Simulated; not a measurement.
The cell is SrBrF (P4/nmm) from a database of computed structures; cell and atoms were relaxed with r2SCAN. It is tetragonal, P4/nmm (No. 129); a = 4.218 Å, c = 7.407 Å in the conventional setting, 21.96 Å³ an atom. Sr has 4 F at 2.51 Å and 5 Br at 3.23–3.45 Å; Br has 5 Sr at 3.23–3.45 Å and 4 F at 3.34 Å; F has 4 Sr at 2.51 Å and 4 Br at 3.34 Å.

```
CELL_PARAMETERS angstrom
4.21770 0.00000 0.00000
0.00000 4.21770 0.00000
0.00000 0.00000 7.40667
ATOMIC_POSITIONS crystal
Sr 0.00000 0.50000 0.81639
Sr 0.50000 0.00000 0.18361
Br 0.50000 0.00000 0.65002
Br 0.00000 0.50000 0.34998
F 0.50000 0.50000 0.00000
F 0.00000 0.00000 0.00000
```

3 runs of a PAW code on this cell differ in the functional (and in the settings that go with it). Levels are in eV from each run's valence top; v1 is the last filled band, c1 the first empty one.

Run A, mean stress 0.0 GPa (compression positive):

| point | v4 | v3 | v2 | v1 | c1 | c2 |
| --- | --- | --- | --- | --- | --- | --- |
| Γ | -0.92 | -0.07 | 0.00 | 0.00 | 5.85 | 6.02 |
| X | -0.58 | -0.58 | -0.30 | -0.30 | 6.86 | 6.86 |
| M | -0.75 | -0.75 | -0.59 | -0.59 | 7.28 | 7.28 |
| Z | -0.86 | -0.59 | -0.04 | -0.04 | 6.46 | 6.62 |
| R | -0.56 | -0.56 | -0.19 | -0.19 | 6.98 | 6.98 |
| A | -0.70 | -0.70 | -0.67 | -0.67 | 8.05 | 8.05 |

Run B, mean stress +0.1 GPa (compression positive):

| point | v4 | v3 | v2 | v1 | c1 | c2 |
| --- | --- | --- | --- | --- | --- | --- |
| Γ | -1.00 | -0.15 | 0.00 | 0.00 | 7.67 | 7.72 |
| X | -0.63 | -0.63 | -0.35 | -0.35 | 8.73 | 8.73 |
| M | -0.86 | -0.86 | -0.67 | -0.67 | 9.22 | 9.22 |
| Z | -0.95 | -0.67 | -0.03 | -0.03 | 8.41 | 8.48 |
| R | -0.61 | -0.61 | -0.24 | -0.24 | 8.83 | 8.83 |
| A | -0.82 | -0.82 | -0.73 | -0.73 | 9.89 | 9.89 |

Run C, mean stress -4.0 GPa (compression positive):

| point | v4 | v3 | v2 | v1 | c1 | c2 |
| --- | --- | --- | --- | --- | --- | --- |
| Γ | -0.93 | -0.09 | 0.00 | 0.00 | 4.78 | 5.04 |
| X | -0.59 | -0.59 | -0.32 | -0.32 | 5.97 | 5.97 |
| M | -0.78 | -0.78 | -0.62 | -0.62 | 6.33 | 6.33 |
| Z | -0.86 | -0.69 | -0.04 | -0.04 | 5.61 | 5.83 |
| R | -0.57 | -0.57 | -0.20 | -0.20 | 6.07 | 6.07 |
| A | -0.73 | -0.73 | -0.69 | -0.69 | 7.00 | 7.00 |

Task: Match the runs to LDA, r2SCAN, DDH-PBE0.

Result: A is r2SCAN, B is DDH-PBE0, C is LDA. In order of the gap: LDA 4.78, r2SCAN 5.85, DDH-PBE0 7.67 eV.

Calculated for a static, non-magnetic cell.

Spin-orbit coupling is left out.

The program warns that its thresholds are loose for a hybrid's stress.

The meshes of the hybrids are coarse, so their gaps aren't converged to the digits shown.

Timing: 7 timed runs behind this (inputs of 6 atoms) took 2.7 to 47 s of wall time each (median 16 s), on 4 threads of Intel Xeon Platinum 8259CL (Skylake/Cascade Lake). For example: LDA single point, 2.7 s; PBE band structure, 4.2 s; r2SCAN single point, 5.5 s; PBE relaxation, 16 s; r2SCAN relaxation, 36 s. Launch command: `dft run input.yaml --threads 4 --pin off --max-ram 5529MiB --backend cpu --events-out ev --progress --plain --runs-dir out`. The times give a sense of scale, and aren't a controlled comparison. The hosts were shared, so the times are rough. The program was a development build.
